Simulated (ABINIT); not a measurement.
# Pt (Im-3m) in ABINIT: positron lifetime with LDA-Teter

Aim: the positron lifetime of Pt with LDA-Teter.

All numbers are computed with ABINIT 10.8.3 (patched build); they aren't measurements. Logs are shortened: lines on timing, memory, paths and dates and some standing lists are left out, and cuts for length are marked. The log counts tension as positive stress, the text compression.

## Step 1: The crystal as given

Symmetry: Im-3m, No. 229, cubic system. Conventional cell: a = 3.168 Å, b = 3.168 Å, c = 3.168 Å, α = 90.00°, β = 90.00°, γ = 90.00°. Pt (site symmetry m-3m) has 8 Pt at 2.74 Å as nearest neighbours.

This isn't the form of Pt at room conditions, which is fcc.

## Step 2: Positron lifetime, LDA-Teter

Contents of run.abi:

```
# Datasets
ndtset 2

# Pseudopotentials
pp_dirpath "./"
pseudos "Pt.LDA_PW-JTH.xml"

# Structure
structure "poscar:POSCAR"
natom 1

# Plane-wave basis
ecut 16.0
pawecutdg 32.0

# Exchange and correlation
ixc 1

# SCF cycle
nstep 80
nnsclo 3

# Output
iomode 3
prteig 0
prtebands 0
prtwf 0

# Dataset 1: electrons
kptopt1 1
ngkpt1 8 8 8
nshiftk1 1
shiftk1 0.0 0.0 0.0
nband1 9
occopt1 3
tsmear1 0.136 eV
tolvrs1 1.0e-10
prtden1 1

# Dataset 2: positron in the electrons' density
positron2 1
ixcpositron2 1
getden2 1
kptopt2 0
nkpt2 1
kpt2 0.0 0.0 0.0
nband2 1
occopt2 2
occ2 1.0
posocc2 1.0
toldfe2 1.0e-7
nline2 10
nnsclo2 2
optforces2 0
optstress2 0
prtden2 0
```

Contents of POSCAR:

```
Pt
1.0
   -1.5842200000      1.5842200000      1.5842200000
    1.5842200000     -1.5842200000      1.5842200000
    1.5842200000      1.5842200000     -1.5842200000
Pt
1
Direct
    0.0000000000      0.0000000000      0.0000000000  Pt
```

Potentials or basis: JTH PAW LDA v2.0.

Run with:

```console
$ abinit run.abi > log 2>&1
```

run.abo:

```text
.Version 10.8.3 of ABINIT
 DATASET    1 : space group Im -3 m (#229); Bravais cI (body-center cubic)
================================================================================
 Values of the parameters that define the memory need for DATASET  1.
     intxc =       0    ionmov =       0      iscf =      17    lmnmax =      18
     lnmax =       6     mgfft =      20  mpssoang =       3    mqgrid =    3001
     natom =       1  nloc_mem =       2    nspden =       1   nspinor =       1
    nsppol =       1      nsym =      48    n1xccc =       1    ntypat =       1
    occopt =       3   xclevel =       1
       mpw =         337          nfft =        8000          nkpt =          29
 PAW method is used; the additional fine FFT grid is defined by:
   mgfftf=        30    nfftf =     27000
================================================================================
================================================================================

 DATASET    2 : space group Im -3 m (#229); Bravais cI (body-center cubic)
================================================================================
 Values of the parameters that define the memory need for DATASET  2.
     intxc =       0    ionmov =       0      iscf =      17    lmnmax =      18
     lnmax =       6     mgfft =      20  mpssoang =       3    mqgrid =    3001
     natom =       1  nloc_mem =       2    nspden =       1   nspinor =       1
    nsppol =       1      nsym =      48    n1xccc =       1    ntypat =       1
    occopt =       2   xclevel =       1
       mpw =         161          nfft =        8000          nkpt =           1
 PAW method is used; the additional fine FFT grid is defined by:
   mgfftf=        30    nfftf =     27000
================================================================================
================================================================================

--------------------------------------------------------------------------------
------------- Echo of variables that govern the present computation ------------
--------------------------------------------------------------------------------
 -outvars: echo values of preprocessed input variables --------
            acell      1.0000000000E+00  1.0000000000E+00  1.0000000000E+00 Bohr
              amu      1.95080000E+02
             ecut      1.60000000E+01 Hartree
           getden1          0
           getden2          1
           jdtset        1    2
           kptopt1          1
           kptopt2          0
         kptrlatt        8    0    0      0    8    0      0    0    8
          kptrlen1     4.14825049E+01
          kptrlen2     3.00000000E+01
            natom           1
            nband1          9
            nband2          1
           ndtset           2
            ngfft          20      20      20
          ngfftdg          30      30      30
             nkpt1         29
             nkpt2          1
            nline1          4
            nline2         10
           nnsclo1          3
           nnsclo2          2
            nstep          80
             nsym          48
           ntypat           1
[... 358 lines left out ...]
 # Enhancement factor of Boronski & Nieminen IN THE RPA LIMIT
   Ref.: Boronski and R.M. Nieminen, Phys. Rev. B 34, 3820 (1986)

 Positron lifetime                         (ps)   =  9.83342054E+01
 Positron lifetime with IPM for core elec. (ps)   =  1.02273950E+02
 Annihilation rate                         (ns-1) =  1.01694013E+01
 Annihilation rate with IPM for core elec. (ns-1) =  9.77766084E+00

 Annihilation rate core/valence decomposition:
   Core    contribution to ann.rate          (ns-1) =  2.53749314E+00
   Valence contribution to ann.rate          (ns-1) =  7.63190820E+00
   Core    contribution to ann.rate with IPM (ns-1) =  2.01770102E+00
   Valence contribution to ann.rate with IPM (ns-1) =  7.75995982E+00

 Annihilation rate PAW decomposition:
   Plane-wave contribution to ann.rate          (ns-1) =  7.89263331E+00
   Plane-wave valence contribution to ann.rate  (ns-1) =  7.60960265E+00
   On-site core contribution to ann.rate        (ns-1) =  2.25446248E+00
   On-site valence contribution to ann.rate     (ns-1) =  2.23055493E-02
   Plane-wave contribution to ann.rate with IPM (ns-1) =  7.78037287E+00
   Plane-wave core contrb. to ann.rate with IPM (ns-1) =  9.32020622E-02

      (*) IPM=Independent particle Model

================================================================================

 ----iterations are completed or convergence reached----

 Mean square residual over all n,k,spin=   30.664E-28; max=  30.664E-28
 reduced coordinates (array xred) for    1 atoms
       0.000000000000      0.000000000000      0.000000000000
 rms dE/dt=  0.0000E+00; max dE/dt=  0.0000E+00; dE/dt below (all hartree)
    1       0.000000000000      0.000000000000      0.000000000000

 cartesian coordinates (angstrom) at end:
    1      0.00000000000000     0.00000000000000     0.00000000000000
 length scales=  1.000000000000  1.000000000000  1.000000000000 bohr
              =  0.529177210544  0.529177210544  0.529177210544 angstroms
 Fermi (or HOMO) energy (hartree) =  -0.24479   Average Vxc (hartree)=  -0.36072
 Eigenvalues (hartree) for nkpt=   1  k points:
 kpt#   1, nband=  1, wtk=  1.00000, kpt=  0.0000  0.0000  0.0000 (reduced coord)
  -0.24479

--- !EnergyTerms
iteration_state     : {dtset: 2, }
comment             : Components of total free energy in Hartree
kinetic             :  2.31324711839624E-01
local_psp           : -6.37308666365315E-01
PAW spherical_terms :  2.10461290054651E-01
positronic          : -1.95522664471043E-01
electronic          : -2.71805731161965E+01
electron_positron_interaction: -4.92983079641532E-02
total_energy        : -2.74253940886317E+01
total_energy_eV     : -7.46282991494002E+02
...

--- !EnergyTermsDC
iteration_state     : {dtset: 2, }
comment             : '"Double-counting" decomposition of free energy'
band_energy         : -2.44792374919241E-01
PAW spherical_terms :  0.00000000000000E+00
electron_positron_dc:  4.92983079640937E-02
positronic          : -1.95494066955150E-01
electronic          : -2.71805731161965E+01
electron_positron_interaction: -4.92983079641532E-02
total_energy_dc     : -2.74253654911158E+01
total_energy_dc_eV  : -7.46282213315952E+02
...

== END DATASET(S) ==============================================================
================================================================================

 -outvars: echo values of variables after computation  --------
            acell      1.0000000000E+00  1.0000000000E+00  1.0000000000E+00 Bohr
           etotal1    -2.7180573116E+01
           etotal2    -2.7425365491E+01
            fcart1    -0.0000000000E+00 -0.0000000000E+00 -0.0000000000E+00
            fcart2     9.9999999999E+99  9.9999999999E+99  9.9999999999E+99
            rprim     -2.9937419232E+00  2.9937419232E+00  2.9937419232E+00
                       2.9937419232E+00 -2.9937419232E+00  2.9937419232E+00
                       2.9937419232E+00  2.9937419232E+00 -2.9937419232E+00
           strten1     4.6147867493E-04  4.6147867493E-04  4.6147867493E-04
                       0.0000000000E+00  0.0000000000E+00  0.0000000000E+00
           strten2     9.9999999999E+99  9.9999999999E+99  9.9999999999E+99
                       9.9999999999E+99  9.9999999999E+99  9.9999999999E+99
 Calculation completed.
```

It took 6.8 s on 1 thread of Arm Neoverse V1, shared host; peak memory 0.07 GiB.

These settings aren't checked as converged (typed here: nnsclo = 3): the numbers below hold their error.

Results:

- Free energy: -739.6211 eV
- Pressure: -13.6 GPa
- Band gap on the k mesh: none (metal or under the smearing width)
- Positron lifetime, one positron a cell: 107 ps
- Positron lifetime, core in the independent-particle model: 102 ps
- Positron lifetime: 98 ps

Caveat: the PAW basis is incomplete for the positron.
